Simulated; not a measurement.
## MnCl₂: energy from the work of forces and stress

```
Mn Cl
1.0
     1.84300    1.06406    5.82333
    -1.84300    1.06406    5.82333
     0.00000   -2.12811    5.82333
Mn Cl
1 2
Direct
  0.00000 0.00000 0.00000
  0.25000 0.25000 0.25000
  0.75000 0.75000 0.75000
```

Method: DFT PBE+D3(BJ), scalar-relativistic, plane waves, PAW.

Settings: cutoff 420 eV, Γ-centred mesh 9×9×9 on the computed 3-atom cell, Gaussian smearing of 0.02 eV; collinear spin from starting moments 4.85 0.12 0.12 μB.

At the start the stress (GPa, compression positive, xx yy zz yz xz xy) is -2.26 -2.26 -2.87 0.00 0.00 0.00 and the forces (eV/Å) are Mn1 (0.00, 0.00, 0.00); Cl2 (0.00, 0.00, 0.52); Cl3 (0.00, 0.00, -0.52). Each variant moves atoms by u and then strains the cell by ε, so an atom ends at (r + u)(1 + ε); shears are tensor components, each standing twice in ε. The starting volume is 68.52 Å³.

Variant 1: strain (xx yy zz yz xz xy, %) 4.79 6.01 0.90 -0.41 1.81 1.03, moves (Å) Mn1 (-0.089, -0.046, 0.006); Cl2 (-0.032, 0.063, -0.012); Cl3 (0.121, -0.017, 0.006). There the stress is -6.14 -6.04 -5.05 0.19 -0.39 0.40 GPa and the forces (eV/Å) are Mn1 (0.10, -0.09, -0.16); Cl2 (0.01, 0.00, 0.94); Cl3 (-0.11, 0.08, -0.78).

Variant 2: strain (xx yy zz yz xz xy, %) 2.63 2.63 -6.37 0.00 0.00 0.00, moves (Å) Mn1 (0.000, 0.000, -0.190); Cl2 (0.000, 0.000, 0.013); Cl3 (0.000, 0.000, 0.177). There the stress is -2.77 -2.77 -3.10 0.00 0.00 0.00 GPa and the forces (eV/Å) are Mn1 (0.00, 0.00, 1.27); Cl2 (0.00, 0.00, 0.13); Cl3 (0.00, 0.00, -1.40).

Variant 3: strain (xx yy zz yz xz xy, %) -0.50 0.67 0.04 1.00 -0.54 -0.27, moves (Å) Mn1 (0.090, 0.063, 0.082); Cl2 (-0.039, -0.122, 0.066); Cl3 (-0.052, 0.059, -0.148). There the stress is 1.63 0.69 1.63 -1.15 1.34 1.05 GPa and the forces (eV/Å) are Mn1 (-0.44, -0.33, -0.82); Cl2 (-0.01, 0.35, 0.04); Cl3 (0.45, -0.01, 0.78).

Problem. Estimate each change of free energy from forces and stresses by the trapezoid rule along the path (r + tu)(1 + tε), t from 0 to 1, and compare with the computed change.

Solution. The derivative of the energy along the path is −F·u(1 + tε) for the atoms and −V σ(1 + tε)⁻¹ : ε for the cell, with F, σ and V taken at t (σ positive in compression; 1 eV/Å³ = 160.2 GPa). Averaging t = 0 and t = 1 gives, in meV per atom:
```tsv
variant	work on atoms	work on cell	sum	computed
1	8.3	72.8	81.2	89.9
2	90.5	-9.4	81.1	93.5
3	32.2	3.7	35.9	30.3
```

The rule is exact for a quadratic energy surface and overshoots a term ct³ by c/2, so the difference between the last two columns measures the net anharmonic part along the path (terms of opposite sign can cancel, and the finite basis adds a little): 10 to 18 % here.

 The cell holds one magnetic atom, so it can only be ferromagnetic; an antiferromagnetic order may lie lower.

Cost: 4 runs of about 6.7 core-minutes in all, on Arm Neoverse V2 (shared hosts).